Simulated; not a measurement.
# VO2 (P4_2/mnm): one cell under locks on the spin (series 2), part 2 of 2

Aim: hold or release the moments of VO2 (P4_2/mnm) in several ways at one fixed cell, and compare the energies. Cell and atoms stay fixed.

DFT PBE+U (U_eff = 2 eV on V d), plane waves, PAW. Earlier steps stand in the parts before.

## (6) Total moment locked, 2.20 μB per cell

The input, input.yaml:

```yaml
crystal:
  lattice:
    - [4.55460075, 0.0, 0.0]
    - [0.0, 4.55460075, 0.0]
    - [0.0, 0.0, 2.85280047]
  atoms:
    - { symbol: V, position: [0.0, 0.0, 0.0], spin: 1.1 }
    - { symbol: V, position: [0.5, 0.5, 0.5], spin: 1.1 }
    - { symbol: O, position: [0.3001, 0.3001, 0.0] }
    - { symbol: O, position: [0.1999, 0.8001, 0.5] }
    - { symbol: O, position: [0.6999, 0.6999, 0.0] }
    - { symbol: O, position: [0.8001, 0.1999, 0.5] }
basis:
  ecutwfc: 420
  ecutrho_ratio: 4
kpoints:
  mp_grid: { grid: [4, 4, 7] }
hamiltonian:
  xc: pbe
  hubbard:
    sites:
      - { site: 0, l: d, u_eff: 2.0, starting_ns: [{ spin: up, occupation_matrix: s0up }, { spin: down, occupation_matrix: s0down }] }
      - { site: 1, l: d, u_eff: 2.0, starting_ns: [{ spin: up, occupation_matrix: s1up }, { spin: down, occupation_matrix: s1down }] }
    occupation_matrices:
      s0up:
        matrix:
          - [0.02, 0.0, 0.0, 0.0, 0.0]
          - [0.0, 0.495, 0.475, 0.0, 0.0]
          - [0.0, 0.475, 0.495, 0.0, 0.0]
          - [0.0, 0.0, 0.0, 0.02, 0.0]
          - [0.0, 0.0, 0.0, 0.0, 0.02]
      s0down:
        matrix:
          - [0.02, 0.0, 0.0, 0.0, 0.0]
          - [0.0, 0.02, 0.0, 0.0, 0.0]
          - [0.0, 0.0, 0.02, 0.0, 0.0]
          - [0.0, 0.0, 0.0, 0.02, 0.0]
          - [0.0, 0.0, 0.0, 0.0, 0.02]
      s1up:
        matrix:
          - [0.02, 0.0, 0.0, 0.0, 0.0]
          - [0.0, 0.495, -0.475, 0.0, 0.0]
          - [0.0, -0.475, 0.495, 0.0, 0.0]
          - [0.0, 0.0, 0.0, 0.02, 0.0]
          - [0.0, 0.0, 0.0, 0.0, 0.02]
      s1down:
        matrix:
          - [0.02, 0.0, 0.0, 0.0, 0.0]
          - [0.0, 0.02, 0.0, 0.0, 0.0]
          - [0.0, 0.0, 0.02, 0.0, 0.0]
          - [0.0, 0.0, 0.0, 0.02, 0.0]
          - [0.0, 0.0, 0.0, 0.0, 0.02]
    ns_hold: { iters: 8 }
scf:
  occupations: { method: gaussian, width: 0.05 }
  lower_state_search: "off"
  max_iter: 150
output:
  forces: true
  stress: true
  eigenvalues: true
  populations: true
  hubbard: { sites: [{ site: 0, l: d }, { site: 1, l: d }] }
magnetization:
  spin_polarized: true
  initial_magnetization: 2.2
  spin_locking: { lock_magnetization: hard }
```

The typed matrices are held for 8 cycles. The lock stays on to the end, so the result is a constrained state.

Launch:

```console
> dft run input.yaml --threads 4 --pin off --max-ram 6144MiB --backend cpu --events-out ev --progress --plain --runs-dir out
```

Log, shortened:

```text
Warning: output.stress: scf.convergence.dr2_threshold = 1e-7 eV (the SCF's general default) is looser than the 6e-10 eV advised for a printed stress (1e-10 eV for each atom of the cell: 6). What an SCF threshold leaves in a stress goes as its square root, and in the free energy as the [...]
Warning: RAYON_NUM_THREADS=4 ignored (pool sized by the plan → 4); use --threads N
V: projections on atomic orbitals take those of the free atom [Ne] 3s2 3p6 3d3 4s2, of charge +0.00 (hamiltonian.pseudopotentials.projection_atoms); the dataset's partial waves leave at most 5.8e-7 of an orbital's norm unspanned inside its sphere
O: projections on atomic orbitals take those of the free atom [He] 2s2 2p4, of charge +0.00 (hamiltonian.pseudopotentials.projection_atoms); the dataset's partial waves leave at most 1.9e-8 of an orbital's norm unspanned inside its sphere
[...]
Pseudopotentials: kind: paw
Pseudopotential: V, paw, valence charge 13, recommended cutoff 420 eV (normal), V.paw
[...]
  specified occupation → V0 d_3D up: matrix, ‖Δ‖_F = 0.7089, Tr Δ = -1.1905, displaced = 0.7652, d_λ = 0.7089; orbital distance = 0.0000
  specified occupation → V0 d_3D dn: matrix, ‖Δ‖_F = 0.4277, Tr Δ = -0.8787, displaced = 0.4393, d_λ = 0.4277; orbital distance = 0.0000
  V1 d_3D: site group D2h (mmm)
  V1 d_3D up     Tr n = 2.2405  λ = 0.278 0.352 0.404 0.407 0.800  [z2 0.90 (Eg 0.56) Ag(1.00) | xz 0.50 (Eg 1.00) B3g(1.00) | 2× x2-y2 0.50 (T2g 0.78) Ag(0.50) | xz 0.50 (T2g 1.00) B2g(1.00)]
  V1 d_3D dn     Tr n = 0.9787  λ = 0.124 0.130 0.151 0.274 0.300  [2× z2 0.36 (T2g 1.00) Ag(0.50) | x2-y2 1.00 (T2g 1.00) B1g(1.00) | xy 0.73 (Eg 1.00) Ag(1.00) | xz 0.50 (Eg 1.00) B3g(1.00)]
  specified occupation → V1 d_3D up: matrix, ‖Δ‖_F = 0.7089, Tr Δ = -1.1905, displaced = 0.7652, d_λ = 0.7089; orbital distance = 0.0000
  specified occupation → V1 d_3D dn: matrix, ‖Δ‖_F = 0.4277, Tr Δ = -0.8787, displaced = 0.4393, d_λ = 0.4277; orbital distance = 0.0000
  Tr n, λ and their labels are of the run-group-symmetrised matrices; stabiliser: 16 of 32 elements of G0×{1,Θ} (closed), max defect 9.9e-16 at τ = 3.1e-3
```

Run time: 7.7 s. Hardware: 4 threads of Arm Neoverse N1, shared host; peak memory 0.43 GiB.

End state: no gap, pressure 5.3 GPa, moments in spheres V 0.95; O -0.07 μB, largest force component 0.08 eV/Å, 16 symmetry operations imposed.

The shells' filling, with natural orbitals sorted by occupation:

```
        shell  channel  electrons  over 0.8  0.2 to 0.8  under 0.2
V 3d (atom 1)       up       2.24         1           4          0
V 3d (atom 1)     down       0.98         0           2          3
```

## (7) Antiferromagnetic site moments held at first, then free

Changes to input.yaml since step 6:

```diff
@@ -6,4 +6,4 @@
   atoms:
-    - { symbol: V, position: [0.0, 0.0, 0.0], spin: 1.1 }
-    - { symbol: V, position: [0.5, 0.5, 0.5], spin: 1.1 }
+    - { symbol: V, position: [0.0, 0.0, 0.0], spin: 0.93 }
+    - { symbol: V, position: [0.5, 0.5, 0.5], spin: -0.93 }
     - { symbol: O, position: [0.3001, 0.3001, 0.0] }
@@ -41,4 +41,4 @@
           - [0.02, 0.0, 0.0, 0.0, 0.0]
-          - [0.0, 0.495, -0.475, 0.0, 0.0]
-          - [0.0, -0.475, 0.495, 0.0, 0.0]
+          - [0.0, 0.02, 0.0, 0.0, 0.0]
+          - [0.0, 0.0, 0.02, 0.0, 0.0]
           - [0.0, 0.0, 0.0, 0.02, 0.0]
@@ -48,4 +48,4 @@
           - [0.02, 0.0, 0.0, 0.0, 0.0]
-          - [0.0, 0.02, 0.0, 0.0, 0.0]
-          - [0.0, 0.0, 0.02, 0.0, 0.0]
+          - [0.0, 0.495, -0.475, 0.0, 0.0]
+          - [0.0, -0.475, 0.495, 0.0, 0.0]
           - [0.0, 0.0, 0.0, 0.02, 0.0]
@@ -65,3 +65,2 @@
   spin_polarized: true
-  initial_magnetization: 2.2
-  spin_locking: { lock_magnetization: hard }
+  spin_locking: { lock_spins: true, n_iters: 12 }
```

The typed matrices are held for 8 cycles. The lock is temporary (n_iters 12) and is released on the way.

Launch:

```console
> dft run input.yaml --threads 4 --pin off --max-ram 6144MiB --backend cpu --events-out ev --progress --plain --runs-dir out
```

Log, shortened:

```text
Warning: output.stress: scf.convergence.dr2_threshold = 1e-7 eV (the SCF's general default) is looser than the 6e-10 eV advised for a printed stress (1e-10 eV for each atom of the cell: 6). What an SCF threshold leaves in a stress goes as its square root, and in the free energy as the [...]
Warning: RAYON_NUM_THREADS=4 ignored (pool sized by the plan → 4); use --threads N
V: projections on atomic orbitals take those of the free atom [Ne] 3s2 3p6 3d3 4s2, of charge +0.00 (hamiltonian.pseudopotentials.projection_atoms); the dataset's partial waves leave at most 5.8e-7 of an orbital's norm unspanned inside its sphere
O: projections on atomic orbitals take those of the free atom [He] 2s2 2p4, of charge +0.00 (hamiltonian.pseudopotentials.projection_atoms); the dataset's partial waves leave at most 1.9e-8 of an orbital's norm unspanned inside its sphere
[...]
Pseudopotentials: kind: paw
Pseudopotential: V, paw, valence charge 13, recommended cutoff 420 eV (normal), V.paw
[...]
  specified occupation → V0 d_3D up: matrix, ‖Δ‖_F = 0.5556, Tr Δ = -0.9826, displaced = 0.5820, d_λ = 0.5556; orbital distance = 0.0000
  specified occupation → V0 d_3D dn: matrix, ‖Δ‖_F = 0.5047, Tr Δ = -1.0580, displaced = 0.5290, d_λ = 0.5047; orbital distance = 0.0000
  V1 d_3D: site group D2h (mmm)
  V1 d_3D up     Tr n = 1.1580  λ = 0.135 0.145 0.254 0.298 0.327  [xz 0.50 (T2g 1.00) B2g(1.00) | z2 0.80 (T2g 1.00) Ag(1.00) | x2-y2 1.00 (T2g 1.00) B1g(1.00) | xy 0.80 (Eg 1.00) Ag(1.00) | xz 0.50 (Eg 1.00) B3g(1.00)]
  V1 d_3D dn     Tr n = 2.0327  λ = 0.223 0.243 0.341 0.346 0.879  [x2-y2 1.00 (T2g 1.00) B1g(1.00) | z2 1.00 (T2g 0.71) Ag(1.00) | xz 0.50 (Eg 1.00) B3g(1.00) | xy 1.00 (Eg 0.71) Ag(1.00) | xz 0.50 (T2g 1.00) B2g(1.00)]
  specified occupation → V1 d_3D up: matrix, ‖Δ‖_F = 0.5047, Tr Δ = -1.0580, displaced = 0.5290, d_λ = 0.5047; orbital distance = 0.0000
  specified occupation → V1 d_3D dn: matrix, ‖Δ‖_F = 0.5556, Tr Δ = -0.9827, displaced = 0.5820, d_λ = 0.5556; orbital distance = 0.0000
  Tr n, λ and their labels are of the run-group-symmetrised matrices; stabiliser: 16 of 32 elements of G0×{1,Θ} (closed), max defect 4.0e-5 at τ = 7.2e-4
```

Run time: 8.8 s. Hardware: 4 threads of Arm Neoverse N1, shared host; peak memory 0.45 GiB.

Result: no gap, pressure 5.0 GPa, moments in spheres V 0.69, -0.69 μB, largest force component 0.18 eV/Å, 8 symmetry operations imposed.

The shells' filling, with natural orbitals sorted by occupation:

```
        shell  channel  electrons  over 0.8  0.2 to 0.8  under 0.2
V 3d (atom 1)       up       2.03         1           4          0
V 3d (atom 1)     down       1.16         0           3          2
V 3d (atom 2)       up       1.16         0           3          2
V 3d (atom 2)     down       2.03         1           4          0
```

Spin moments on the atoms, as numbers (put along z; the direction is arbitrary without spin–orbit coupling):

```
atom  x (μB)  y (μB)  z (μB)
  V1    0.00    0.00    0.69
  V2    0.00    0.00   -0.69
  O3    0.00    0.00    0.04
  O4    0.00    0.00   -0.04
  O5    0.00    0.00    0.04
  O6    0.00    0.00   -0.04
```

## (8) The states in order of energy

This closing draws on all 2 parts.

Energies count from the lowest free state and have the smearing extrapolated to zero; for held moments they are taken at the target, with the constraint's term.

| start | energy (meV/atom) | gap (eV) | pressure (GPa) | largest moment (μB) | SCF cycles | time |
| --- | --- | --- | --- | --- | --- | --- |
| ferromagnetic start, free, default search (earlier series) | 0.0 | metal | 4.5 | 0.93 | 30 | 67 s |
| site moments held (series factor 0.95; the input gives the size) [held] | 1.1 | metal | 4.2 | 0.88 | 29 | 9.3 s |
| total moment locked, 2.20 μB per cell [held] | 24.8 | metal | 5.3 | 0.95 | 23 | 7.7 s |
| antiferromagnetic site moments held at first, then free | 35.4 | metal | 5.0 | 0.69 | 25 | 8.8 s |
| site moments held (series factor 0.3; the input gives the size) [held] | 68.4 | metal | 4.4 | 0.28 | 66 | 17 s |
| total moment locked, 0.50 μB per cell [held] | 73.5 | metal | 3.1 | 0.30 | 50 | 33 s |
| no spin polarisation | 111.9 | metal | 0.1 | 0.00 | 10 | 2.4 s |

The 2 free runs end at 2 energies more than 1 meV/atom apart (states closer than that can still differ), spread over 35 meV/atom; the lowest came from «ferromagnetic start, free, default search (earlier series)». The run with the program's default settings reaches the lowest one found. Without spin polarisation the energy is 112 meV/atom higher. The cheapest of the held states, «site moments held (series factor 0.95; the input gives the size)», lies +1 meV/atom from the lowest free state; part of that can come from another filling of the orbitals. The lowest state found need not be the ground state, and the geometry wasn't relaxed for any of them.
